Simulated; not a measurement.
All numbers below come from DFT PBE, scalar-relativistic, plane waves, PAW. Settings: cutoff 420 eV, Γ-centred meshes spaced at most about 0.3 Å⁻¹, and about 0.25 Å⁻¹ or finer for metals (2π included), Gaussian smearing. No spin polarisation.

All energies are static (0 K, no zero-point motion).

Compare these two cells of ZrRe2, each relaxed at this level.

A.

```
Zr Re
1.0
     0.00000    3.74918    3.74918
     3.74918    0.00000    3.74918
     3.74918    3.74918    0.00000
Zr Re
2 4
Direct
  0.25000 0.25000 0.25000
  0.00000 0.00000 0.00000
  0.62500 0.62500 0.12500
  0.62500 0.12500 0.62500
  0.12500 0.62500 0.62500
  0.62500 0.62500 0.62500
```

B.

```
Zr Re
1.0
     5.29711    0.00000    0.00000
    -2.64855    4.58743    0.00000
     0.00000    0.00000    8.67045
Zr Re
4 8
Direct
  0.33333 0.66667 0.06138
  0.66667 0.33333 0.56138
  0.33333 0.66667 0.43862
  0.66667 0.33333 0.93862
  0.82861 0.65722 0.25000
  0.17139 0.82861 0.75000
  0.34278 0.17139 0.25000
  0.17139 0.34278 0.75000
  0.82861 0.17139 0.25000
  0.65722 0.82861 0.75000
  0.00000 0.00000 0.00000
  0.00000 0.00000 0.50000
```

Question: Which is lower in energy, and by how much?

Answer: B is lower, by 36 meV/atom. A has the cubic Laves (C15) type, space group Fd-3m (No. 227), 17.6 Å³/atom and no gap on its mesh; B has the hexagonal Laves (C14) type, space group P6_3/mmc (No. 194), 17.6 Å³/atom and no gap. Counting all near atoms (those within 1.25 times the shortest distance at each site; a plus sign parts nearer from farther groups), A and B both have Zr 16, Re 6+6. Origin: A, invented; B, reached from a cell as deposited in COD, among other starts.

These runs have no spin–orbit coupling, which can matter for Re. Cells relaxed within their symmetry can be saddle points.
